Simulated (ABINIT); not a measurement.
**Cu2O (Cuprite) in ABINIT: the effect of potentials**

The system is Cu2O (Cuprite).

```xyz
6
Lattice="4.2600 0.0000 0.0000 0.0000 4.2600 0.0000 0.0000 0.0000 4.2600" Properties=species:S:1:pos:R:3 pbc="T T T"
Cu    3.1950    1.0650    3.1950
Cu    3.1950    3.1950    1.0650
Cu    1.0650    3.1950    3.1950
Cu    1.0650    1.0650    1.0650
O     2.1300    2.1300    2.1300
O     0.0000    0.0000    0.0000
```

Alike in all runs:

* Program: ABINIT 10.8.3 (patched build)
* Task: single point
* Functional: r2SCAN
* k mesh: 3 × 3 × 3
* Occupations: fermi-dirac, width 0.05 eV
* Spin: no spin polarisation

```tsv
potentials	cutoff	gap on the mesh (eV)	pressure (GPa)
Unnamed-code PAW PBE default generated set, frozen core	517 eV	0.77	-1.1
JTH PAW PBE v2.0	844 eV	0.77	-0.4
unnamed-code NC r2SCAN	1742 eV	0.72	-0.7
SG15 NC PBE v1.2	1361 eV	0.67	0.2
PseudoDojo NC SR PBE v0.4.1 standard	1497 eV	?	?
```

Question: What does the run with potentials PseudoDojo NC SR PBE v0.4.1 standard give?

Answer: gap on the mesh 0.60 eV; pressure -1.2 GPa.

Caveats: all runs use coarse meshes; the PAW data sets were made with another functional, which shifts forces and pressure a little (some runs); the potentials were made for another functional, which shifts forces and pressure (some runs); the atomic spheres overlap (some runs); a meta-GGA on potentials with a model core is unreliable (some runs).

Cost: 5 timed runs behind this (r2SCAN single point; inputs of 6 atoms) took 43 s to 4.9 min of wall time each (median 74 s), on 4 MPI ranks of AMD EPYC 9R45 (Zen 5). Launch command: `mpirun --bind-to none -np 4 abinit run.abi > log 2>&1`. The hosts were shared with other jobs.
